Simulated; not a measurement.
## TlCl: computed properties

Computed with DFT PBE+D3(BJ), scalar-relativistic, plane waves, PAW.

Cutoff 420 eV; k points 6×6×6 on the computed 4-atom cell (Γ-centred); Gaussian smearing, width 0.02 eV; no spin polarisation.

The structure is relaxed at this level of theory with its symmetry kept. This form isn't the usual stable structure of the compound.

It takes space group Cmcm (No. 63, orthorhombic). The conventional cell has a = 4.260 Å, b = 12.327 Å, c = 4.937 Å, α = 90.00°, β = 90.00°, γ = 90.00°. Tl (site symmetry m2m) has 5 Cl at 3.05 to 3.26 Å as nearest neighbours. Cl (site symmetry m2m) has 5 Tl at 3.05 to 3.26 Å as nearest neighbours.

| Quantity | Value |
| --- | --- |
| Volume per atom | 32.41 Å³ |
| Kohn–Sham band gap | 2.44 eV, indirect from (-0.500, -0.500, 0.443) to (0.234, 0.234, 0.000) |
| Löwdin character of the top 1 eV of the valence band | Cl 3p 71 %, Tl 6s 24 % |
| Löwdin character of the lowest 1 eV of the conduction band | Tl 6p 81 %, Cl 3s 7 % |
| Electron masses at the edge by Cartesian direction of the standard setting (m_e; degenerate bands sorted by energy; no spin-orbit coupling) | x: 0.31; y: 0.40; z: 0.37 |
| Hole masses at the edge by Cartesian direction of the standard setting (m_e; degenerate bands sorted by energy; no spin-orbit coupling) | x: 0.63; y: 0.87; z: 0.37 |
| Electronic dielectric constant xx, yy, zz of the standard setting (independent particles) | 4.8, 5.0, 5.3 |
| Bader charges (e) | Tl (2 in the cell) 0.71, Cl (2 in the cell) -0.71 |

Spin-orbit coupling is left out, which matters for the bands of heavy elements. An atom lies near a switch of its D3 coefficient C6 between reference coordination numbers, so the dispersion energy changes steeply there and can make or shift the minimum.

Cost: 12 runs of about 11 core-minutes in all, on Arm Neoverse V1 (shared hosts).